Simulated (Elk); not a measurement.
# Au (Im-3m) in Elk: reference runs

Aim: a first look at Au with PBEsol, on the cell as given and on a disturbed one.

Everything below comes from runs of Elk 11.2.3 (patched build). Logs are shortened: lines on timing, memory, paths and dates and some standing lists are left out, and cuts for length are marked.

### Step 1. The structure

The structure is cubic, space group Im-3m (No. 229). Conventional cell: a = 3.315 Å, b = 3.315 Å, c = 3.315 Å, α = 90.00°, β = 90.00°, γ = 90.00°. Au (site symmetry m-3m) is surrounded by 8 Au at 2.87 Å.

This isn't the form of Au at room conditions, which is fcc.

### Step 2. Single point, PBEsol

elk.in reads:

```
tasks
  0
  33
  43
  53

xctype
  22

rgkmax
  10.0

gmaxvr
  20.0

lmaxapw
  10

lmaxo
  8

nrmtscf
  1.5

nxlo
  2

lorbcnd
  .true.

nempty
  8

epspot
  1e-06

epsengy
  1e-05

maxscl
  120

stype
  3

swidth
  0.001837466

tforce
  .true.

plot3d
  0 0 0
  1 0 0
  0 1 0
  0 0 1
  15 15 15

tshift
  .false.

sppath
  './'

avec
  -3.13178452483 3.13178452483 3.13178452483
  3.13178452483 -3.13178452483 3.13178452483
  3.13178452483 3.13178452483 -3.13178452483

atoms
  1
  'Au.in'
  1
  0.0000000000 0.0000000000 0.0000000000   0.000 0.000 0.000

ngridk
  11 11 11
```

Au.in reads:

```
 'Au'                                       : spsymb
 'gold'                                     : spname
  -79.0000                                  : spzn
   359048.0562                              : spmass
  0.225018E-06    2.5400    44.0868    700    : rminsp, rmt, rmaxsp, nrmt
  22                                        : nstsp
   1   0   1   2.00000  T                   : nsp, lsp, ksp, occsp, spcore
   2   0   1   2.00000  T
   2   1   1   2.00000  T
   2   1   2   4.00000  T
   3   0   1   2.00000  T
   3   1   1   2.00000  T
   3   1   2   4.00000  T
   3   2   2   4.00000  T
   3   2   3   6.00000  T
   4   0   1   2.00000  T
   4   1   1   2.00000  T
   4   1   2   4.00000  T
   4   2   2   4.00000  T
   4   2   3   6.00000  T
   4   3   3   6.00000  F
   4   3   4   8.00000  F
   5   0   1   2.00000  T
   5   1   1   2.00000  F
   5   1   2   4.00000  F
   5   2   2   4.00000  F
   5   2   3   6.00000  F
   6   0   1   1.00000  F
   1                                        : apword
    0.1500   0  F                           : apwe0, apwdm, apwve
   0                                        : nlx
   7                                        : nlorb
   0   2                                    : lorbl, lorbord
    0.1500   0  F                           : lorbe0, lorbdm, lorbve
    0.1500   1  F
   1   2                                    : lorbl, lorbord
    0.1500   0  F                           : lorbe0, lorbdm, lorbve
    0.1500   1  F
   2   2                                    : lorbl, lorbord
    0.1500   0  F                           : lorbe0, lorbdm, lorbve
    0.1500   1  F
   3   2                                    : lorbl, lorbord
    0.1500   0  F                           : lorbe0, lorbdm, lorbve
    0.1500   1  F
   3   2                                    : lorbl, lorbord
    0.1500   0  F                           : lorbe0, lorbdm, lorbve
   -2.9275   0  T
   1   2                                    : lorbl, lorbord
    0.1500   0  F                           : lorbe0, lorbdm, lorbve
   -2.0422   0  T
   2   2                                    : lorbl, lorbord
    0.1500   0  F                           : lorbe0, lorbdm, lorbve
   -0.2406   0  T
```

Potentials or basis: APW+lo converged.

On the command line:

```bash
$ OMP_NUM_THREADS=2 elk
```

INFO.OUT:

```text
┌─────────────────────────┐
│ Elk code version 11.2.3 │
└─────────────────────────┘

All units are atomic (Hartree, Bohr, etc.)

┌─────────────────────────────────────────────────┐
│ Ground-state run starting from atomic densities │
└─────────────────────────────────────────────────┘

Lattice vectors :
  -3.131784525       3.131784525       3.131784525
   3.131784525      -3.131784525       3.131784525
   3.131784525       3.131784525      -3.131784525

Reciprocal lattice vectors :
  0.2550311814E-16   1.003131802       1.003131802
   1.003131802      0.2550311814E-16   1.003131802
   1.003131802       1.003131802      0.2550311814E-16

Unit cell volume      :    122.8671014
Brillouin zone volume :    2.018849722

Muffin-tin inner radius fraction :   0.1000000000E-01

Nuclei treated as point charges

Species : 1 (Au)
 parameters loaded from : Au.in
 name : gold
 nuclear charge    :   -79.00000000
 electronic charge :    79.00000000
 atomic mass :    359048.0562
 muffin-tin radius :    2.540000000
 number of radial points in muffin-tin :   1049
 inner part over the whole radius :   0.9992856685E-02
 number on inner part of muffin-tin    :    759
 approximate nuclear radius :   0.1033733540E-03
 number of mesh points to nuclear radius :    412
 atomic positions (lattice), magnetic fields (Cartesian) :
  1 :   0.00000000  0.00000000  0.00000000    0.00000000  0.00000000  0.00000000

Total number of atoms per unit cell :    1
Total muffin-tin volume :    68.64197317
 ratio of muffin-tin to unit cell volume :   0.5586684507

Spin treatment :
 spin-unpolarised

Number of Bravais lattice symmetries :   48
Number of crystal symmetries         :   48
Crystal has inversion symmetry
Real symmetric eigensolver will be used

k-point grid :     11    11    11
k-point offset :    0.000000000       0.000000000       0.000000000
k-point set is reduced with full crystal symmetry group
Total number of k-points :       56

Muffin-tin radius times maximum |G+k| :    10.00000000
 using average radius
Maximum |G+k| for APW functions       :    3.937007874
Maximum (1/2)|G+k|²                   :    7.750015500
Maximum |G| for potential and density :    20.00000000
Constant for pseudocharge density :   13
 order of it for each species :   20
 order of it for pair densities of each species (exact exchange by exxq0 0: 22) :   19
Radial integration step length :    1

G-vector grid sizes :     35    35    35
Number of G-vectors :    16487

Maximum angular momentum used for
 APW functions            :   10
 outer part of muffin-tin :    8
 inner part of muffin-tin :    2

Total nuclear charge    :   -79.00000000
Total core charge       :    48.00000000
Total valence charge    :    31.00000000
Total excess charge     :    0.000000000
Total electronic charge :    79.00000000

Effective Wigner radius, rₛ :   0.7187424638

Number of empty states         :      8
Total number of valence states :     24
Total number of core states    :     48

Conduction state local-orbitals added automatically
Third-order local-orbitals added for an l without core states : F
Total number of local-orbitals :    132

Exchange-correlation functional :     22     0     0
 PBEsol, Phys. Rev. Lett. 100, 136406 (2008)
 gradient requirement :    1
 generalised gradient approximation (GGA)

Smearing type :    3
[... 16 lines left out ...]

Energies :
 Fermi                       :     0.14352696170325
 sum of occupied eigenvalues :     -11720.396254405
 electron kinetic            :      21872.265645485
 core electron kinetic       :      20994.470381775
 Coulomb                     :     -40555.464494690
 Coulomb potential           :     -33121.365557167
 nuclear-nuclear             :     -1813.0602359701
 electron-nuclear            :     -44402.455903848
 Madelung                    :     -23994.781716106
 xc potential                :     -471.29634272223
 exchange                    :     -354.38743797122
 correlation                 :     -5.4408277507378
 electron entropic           :    -0.15833696161067E-03
 total energy                :     -19043.027273265

Density of states at Fermi energy :    13.19325875
 (states/Hartree/unit cell)

Estimated indirect band gap :   0.6653492734E-02
 from k-point 13 to k-point 32
Estimated direct band gap   :   0.5573539888E-01
 at k-point 32

Charges :
 core                        :    48.00000000
 valence                     :    31.00000000
 interstitial                :    1.687998764
 muffin-tins (core leakage)
  species : 1 (Au)
   atom 1                    :    77.31200124     (  0.4298616826E-03)
 total in muffin-tins        :    77.31200124
 total calculated charge     :    78.99962389
 total charge                :    79.00000000
 error                       :   0.3761138360E-03

┌─────────────────┐
│ Loop number : 2 │
└─────────────────┘

Energies :
 Fermi                       :     0.14480193450149
 sum of occupied eigenvalues :     -11720.416591936
 electron kinetic            :      21872.172812465
 core electron kinetic       :      20994.348163430
 Coulomb                     :     -40555.663665344
 Coulomb potential           :     -33121.193451834
 nuclear-nuclear             :     -1813.0602359701
 electron-nuclear            :     -44403.029861041
 Madelung                    :     -23995.066939428
 xc potential                :     -471.39595256728
 exchange                    :     -354.39726054492
 correlation                 :     -5.4408957312064
 electron entropic           :    -0.15707383085234E-03
 total energy                :     -19043.329166229

Density of states at Fermi energy :    13.02436601
 (states/Hartree/unit cell)

Estimated indirect band gap :   0.6786489606E-02
 from k-point 13 to k-point 32
Estimated direct band gap   :   0.5596267806E-01
 at k-point 32

Charges :
 core                        :    48.00000000
 valence                     :    31.00000000
 interstitial                :    1.683913656
 muffin-tins (core leakage)
  species : 1 (Au)
   atom 1                    :    77.31608634     (  0.4290001122E-03)
 total in muffin-tins        :    77.31608634
 total calculated charge     :    78.99962485
 total charge                :    79.00000000
 error                       :   0.3751451680E-03

RMS change in Kohn-Sham potential (target) :   0.1733444472     (  0.1000000000E-05)
Absolute change in total energy (target)   :   0.3018929645     (  0.1000000000E-04)

[... 13 loops left out; their totals and residuals stand in TOTENERGY.OUT and RMSDVS.OUT ...]

┌──────────────────┐
│ Loop number : 16 │
└──────────────────┘

Energies :
 Fermi                       :     0.34512045377268
 sum of occupied eigenvalues :     -11708.757182952
 electron kinetic            :      21879.518698698
 core electron kinetic       :      20995.408288947
 Coulomb                     :     -40561.981254201
 Coulomb potential           :     -33113.787136202
 nuclear-nuclear             :     -1813.0602359701
 electron-nuclear            :     -44423.015733944
 Madelung                    :     -24005.087686100
 xc potential                :     -474.48874544850
 exchange                    :     -354.75068717422
 correlation                 :     -5.4432733564493
 electron entropic           :    -0.21785204256999E-03
 total energy                :     -19042.656733885

Density of states at Fermi energy :    22.73868214
 (states/Hartree/unit cell)

Estimated indirect band gap :   0.7149685161E-03
 from k-point 49 to k-point 32
Estimated direct band gap   :   0.5067897626E-01
 at k-point 31

Charges :
 core                        :    48.00000000
 valence                     :    31.00000000
 interstitial                :    1.509265292
 muffin-tins (core leakage)
  species : 1 (Au)
   atom 1                    :    77.49073471     (  0.3956005119E-03)
 total in muffin-tins        :    77.49073471
 total calculated charge     :    78.99965629
 total charge                :    79.00000000
 error                       :   0.3437050781E-03

RMS change in Kohn-Sham potential (target) :   0.1388325574E-07 (  0.1000000000E-05)
Absolute change in total energy (target)   :   0.7495505997E-05 (  0.1000000000E-04)

Convergence targets achieved

┌──────────────────┐
│ Loop number : 17 │
└──────────────────┘

Energies :
 Fermi                       :     0.34512044737693
 sum of occupied eigenvalues :     -11708.757183518
 electron kinetic            :      21879.518698653
 core electron kinetic       :      20995.408288944
 Coulomb                     :     -40561.981254586
 Coulomb potential           :     -33113.787136609
 nuclear-nuclear             :     -1813.0602359701
 electron-nuclear            :     -44423.015734346
 Madelung                    :     -24005.087686282
 xc potential                :     -474.48874556189
 exchange                    :     -354.75068717484
 correlation                 :     -5.4432733565003
 electron entropic           :    -0.21785204428988E-03
 total energy                :     -19042.656734316

Density of states at Fermi energy :    22.73868234
 (states/Hartree/unit cell)

Estimated indirect band gap :   0.7149686499E-03
 from k-point 49 to k-point 32
Estimated direct band gap   :   0.5067897409E-01
 at k-point 31

Charges :
 core                        :    48.00000000
 valence                     :    31.00000000
 interstitial                :    1.509265297
 muffin-tins (core leakage)
  species : 1 (Au)
   atom 1                    :    77.49073470     (  0.3956005094E-03)
 total in muffin-tins        :    77.49073470
 total calculated charge     :    78.99965629
 total charge                :    79.00000000
 error                       :   0.3437050786E-03

┌──────────────────────────────┐
│ Self-consistent loop stopped │
└──────────────────────────────┘

Warning : core states of species 1 leak from the muffin-tin :   0.3956005094E-03

Wrote STATE.OUT

Warning : forces can be off the total's slope at a low rgkmax or by a GGA

Forces :
 species :    1 (Au)
  atom :    1
   Hellmann-Feynman          :     0.00000000   -0.00000000   -0.00000000
   IBS                       :     0.00000000    0.00000000    0.00000000
   total force               :     0.00000000    0.00000000    0.00000000
   total magnitude           :     0.00000000
```

Run time: 30 s. Hardware: 2 threads of Arm Neoverse V1, shared host; peak memory 0.1 GiB.

What came out:

```yaml
Free_energy: -518177.0875 eV
Band_gap_on_the_k_mesh: none (metal or under the smearing width)
Density_of_states_at_the_Fermi_level: 0.84 states/eV per cell
```

Levels at points of the mesh, in eV from the Fermi level:
| k point | band 13 | band 14 | band 15 | band 16 | band 17 | band 18 |
| --- | --- | --- | --- | --- | --- | --- |
| (0.00, 0.00, 0.00) | -4.36 | -4.36 | -2.60 | -2.60 | 16.50 | 16.50 |

Caveat: some core charge leaks from the spheres. The run has no spin-orbit coupling, so splittings on Au are missing.

### Step 3. Single point, PBEsol (cell strained at random at fixed volume)

elk.in reads:

```
tasks
  0

xctype
  22

rgkmax
  10.0

gmaxvr
  20.0

lmaxapw
  10

lmaxo
  10

nrmtscf
  1.5

nxlo
  2

lorbcnd
  .true.

nempty
  8

epspot
  1e-06

epsengy
  1e-05

maxscl
  120

stype
  3

swidth
  0.001837466

tforce
  .true.

sppath
  './'

avec
  -3.15062698402 3.04405776895 3.14581952076
  3.03061992648 -3.09099478643 3.07274948070
  3.28138280376 3.22175249590 -3.19275653824

atoms
  1
  'Au.in'
  1
  -0.0098820000 -0.0170920000 -0.0213010000   0.000 0.000 0.000

ngridk
  11 11 11
```

Changes to Au.in since step 2:

```diff
@@ -4,3 +4,3 @@
    359048.0562                              : spmass
-  0.225018E-06    2.5400    44.0868    700    : rminsp, rmt, rmaxsp, nrmt
+  0.225018E-06    2.4900    44.0868    700    : rminsp, rmt, rmaxsp, nrmt
   22                                        : nstsp
```

Potentials or basis: APW+lo converged.

On the command line:

```bash
$ OMP_NUM_THREADS=2 elk
```

Run time: 6.3 min. Hardware: 2 threads of Arm Neoverse V1, shared host; peak memory 0.21 GiB.

Results (log left out):

```
Free energy                          : -518177.0800 eV
Band gap on the k mesh               : none (metal or under the smearing width)
Density of states at the Fermi level : 0.40 states/eV per cell
```

Levels at points of the mesh, in eV from the Fermi level:
```csv
k point,band 12,band 13,band 14,band 15,band 16,band 17,band 18,band 19
"(0.00, 0.00, 0.00)",-4.64,-4.50,-4.03,-2.63,-2.55,15.99,16.40,17.02
```

Caveat: some core charge leaks from the spheres.
